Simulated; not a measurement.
K2ZrO3: field gradients at two levels of theory

Cell: a structure deposited in the COD, ions relaxed with PBE at fixed cell.

```cif
data_K2ZrO3
_symmetry_space_group_name_H-M 'Pnma'
_symmetry_Int_Tables_number 62
_cell_length_a 5.9300
_cell_length_b 10.4800
_cell_length_c 7.0300
_cell_angle_alpha 90.000
_cell_angle_beta 90.000
_cell_angle_gamma 90.000
loop_
_atom_site_label
_atom_site_type_symbol
_atom_site_symmetry_multiplicity
_atom_site_Wyckoff_symbol
_atom_site_fract_x
_atom_site_fract_y
_atom_site_fract_z
K K 8 d 0.2652 0.5858 0.1138
Zr Zr 4 c 0.2790 0.2500 0.1596
O13 O 4 c 0.1613 0.7500 0.3923
O17 O 8 d 0.0171 0.1212 0.2306
```

One atom of each set is listed.

First run. Computed with an electronic-structure code: DFT, PBE, plane waves and PAW, scalar-relativistic, 420 eV cutoff, Γ-centred 4×3×4 k-points, Fermi–Dirac smearing 0.02 eV.

```tsv
site	V_zz (10²¹ V/m²)	η
K	1.43	0.35
Zr	-6.98	0.98
O13	-1.82	0.40
O17	0.69	0.20
```

Second run. The same atoms and settings, except that the functional is r2SCAN and the cutoff is 500 eV.

Task: What does the second run give?

Result: 

| site | V_zz | η | change of V_zz |
| --- | --- | --- | --- |
| K | 1.51 | 0.34 | +0.08 |
| Zr | 7.37 | 0.97 | – |
| O13 | -1.97 | 0.39 | -0.15 |
| O17 | 0.88 | 0.21 | +0.19 |

The largest change of V_zz along a kept axis is on O17, from 0.69 to 0.88. The whole tensor moves most on Zr, by 0.55 along its most changed direction. In per cent, |V_zz| changes by +6 on K, +8 to +29 on O (all sites that start above 0.5, bar those whose gradient vanishes or changes sign or whose main axis turns by over 40°). On Zr the largest principal value lies along another axis in the second run, so the two V_zz can't be compared directly.

Without spin–orbit coupling (the program notes it for Zr) the gradients can shift by some per cent, and by up to a factor of two, as the program warns.

Cost: of two timed runs behind this (inputs of 24 atoms), the shorter took 5.2 min of wall time and the longer 9.7 min, on one thread of Arm Neoverse N1. Launch command: `dft run input.yaml --threads 1 --pin off --max-ram 3072MiB --backend cpu --events-out ev --progress --plain --runs-dir out`. The hosts were shared, and the program was a development build.
